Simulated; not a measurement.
aniline on a (001) slab of MoS2 (R3m (No. 160)), 3 planes, outer planes S (top) and S (bottom), 1 a cell of 77.5 Å², relaxed and still whole (its atoms last):

```
CELL_PARAMETERS angstrom
9.45885 0.00000 0.00000
-4.72942 8.19160 0.00000
0.00000 0.00000 26.97823
ATOMIC_POSITIONS crystal
S 0.44444 0.22222 0.29654
S 0.44444 0.55556 0.29654
S 0.44444 0.88889 0.29654
S 0.77778 0.22222 0.29654
S 0.77778 0.55556 0.29654
S 0.77778 0.88889 0.29654
S 0.11111 0.22222 0.29654
S 0.11111 0.55556 0.29654
S 0.11111 0.88889 0.29654
Mo 0.22226 0.11115 0.35467
Mo 0.22212 0.44439 0.35474
Mo 0.22226 0.77778 0.35467
Mo 0.55545 0.11106 0.35466
Mo 0.55559 0.44452 0.35463
Mo 0.55561 0.77772 0.35462
Mo 0.88884 0.11112 0.35467
Mo 0.88884 0.44440 0.35467
Mo 0.88897 0.77782 0.35460
S 0.44464 0.22265 0.41269
S 0.44452 0.55559 0.41285
S 0.44466 0.88861 0.41267
S 0.77746 0.22210 0.41241
S 0.77782 0.55567 0.41276
S 0.77782 0.88882 0.41276
S 0.11094 0.22204 0.41288
S 0.11093 0.55557 0.41288
S 0.11122 0.88894 0.41285
N 0.40910 0.03581 0.52204
C 0.57772 0.12133 0.52588
C 0.66428 0.29322 0.52656
C 0.83419 0.37868 0.52812
C 0.92211 0.29611 0.52880
C 0.83677 0.12563 0.52783
C 0.66686 0.03861 0.52629
H 0.35021 0.91570 0.53090
H 0.34833 0.09478 0.53137
H 0.59711 0.35916 0.52535
H 0.89846 0.51174 0.52802
H 0.05503 0.36356 0.52930
H 0.90308 0.05886 0.52749
H 0.60173 0.90552 0.52489
```

Method: DFT PBE+D3(BJ), scalar-relativistic, plane waves, PAW. Settings: cutoff 420 eV, Γ-centred mesh 2×2×1 on the computed 41-atom cell, Gaussian smearing of 0.05 eV; no spin polarisation. A dipole correction removes the field between periodic images along c.

It binds with 0.69 eV a molecule against the clean slab and the free molecule (no zero-point or thermal terms); its shortest contact is H–S 3.33 Å. Take first-order desorption with no barrier to adsorption, no reaction on the face and an assumed prefactor of 10^13 s⁻¹.

(1) How long does a molecule stay at 300 K?

(2) Where does its peak lie in a desorption experiment heated at 5 K/s?

(3) Is this physisorption or chemisorption?

The molecule may also break up before it leaves, which wasn't tried.

Results:

(1) τ = ν⁻¹·exp(E/k_BT) with k_BT = 0.0259 eV: E/k_BT = 26.7, so τ ≈ 4×10^-2 s. At about one hit a site a second (10⁻⁶ mbar) the coverage is near τ × 1 s⁻¹, so a layer needs roughly 3×10^-5 mbar.

(2) The peak obeys E/(k_B·T_p²) = (ν/β)·exp(−E/k_BT_p). Solving gives T_p ≈ 263 K (E/k_BT_p = 30.5). An error of 0.1 eV in E moves it by about 38 K, and larger molecules have larger prefactors, which lowers it.

(3) The tightest contact, C–S 3.36 Å, is 1.85 times the sum of covalent radii, and deformation and lateral interaction add up to +0.01 eV; about 0.05 e cross the plane between them. This is physisorption.

Wall times, where recorded: PBE+D3(BJ) single point (3 runs, 14 to 41 atoms), 3.8 to 27 s each on 8 threads; PBE+D3(BJ) cell relaxation (3 atoms), 31 s on one thread; PBE+D3(BJ) relaxation (4 runs, 14 to 41 atoms), 14 s to 29 min each on 4 to 8 threads. They ran on various Arm Neoverse and Intel Xeon processors. Launch command of the longest: `dft run input.yaml --threads 8 --pin off --max-ram 20480MiB --backend cpu --events-out ev --progress --plain --runs-dir out`. This isn't a like-for-like benchmark. The hosts were shared with other jobs. The program was a development build.
